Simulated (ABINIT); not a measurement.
**TiSe2: single point with PBE**

TiSe2:

```xyz
3
Lattice="3.5360 0.0000 0.0000 -1.7680 3.0623 0.0000 0.0000 0.0000 6.0040" Properties=species:S:1:pos:R:3 pbc="T T T"
Se    1.7680    1.0208    4.4718
Se    0.0000    2.0415    1.5322
Ti    0.0000    0.0000    0.0000
```

```
Program             : ABINIT 10.8.3 (patched build)
Task                : single point
Functional          : PBE
Potentials or basis : PseudoDojo NC SR PBE v0.4.1 standard
Cutoff              : 1061 eV
k mesh              : 7 × 7 × 4
Occupations         : fermi-dirac, width 0.05 eV
Spin                : no spin polarisation
```

- Pressure: 1.0 GPa
- Largest force: 0.084 eV/Å
- Band gap on the k mesh: none (metal or under the smearing width)
- Valence electrons inside the program's atomic spheres: Se 13.25; Ti 9.45

Forces on the atoms (eV/Å):
```
Se   0.000  0.000 -0.084
Se   0.000  0.000  0.084
Ti   0.000  0.000  0.000
```

Stress tensor (GPa, compression positive):
```
0.48 0.00 0.00
0.00 0.48 0.00
0.00 0.00 1.92
```

Levels at points of the mesh, in eV from the Fermi level:
| k point | band 18 | band 19 | band 20 | band 21 | band 22 | band 23 | band 24 | band 25 | band 26 | band 27 |
| --- | --- | --- | --- | --- | --- | --- | --- | --- | --- | --- |
| (0.00, 0.00, 0.00) | -2.33 | -2.33 | 0.16 | 0.44 | 0.44 | 0.45 | 0.45 | 0.64 | 3.30 | 3.30 |
| (0.00, 0.00, 0.50) | -2.60 | -2.28 | -2.28 | 0.23 | 0.23 | 0.44 | 0.44 | 1.22 | 3.63 | 3.63 |

Run time: 51 s on 4 MPI ranks on Arm Neoverse V1, with other jobs on the host, peak memory 0.4 GiB a rank.

Caveat: this functional lacks dispersion, which binds the layers, so the pressure and a relaxed spacing across them are unreliable.
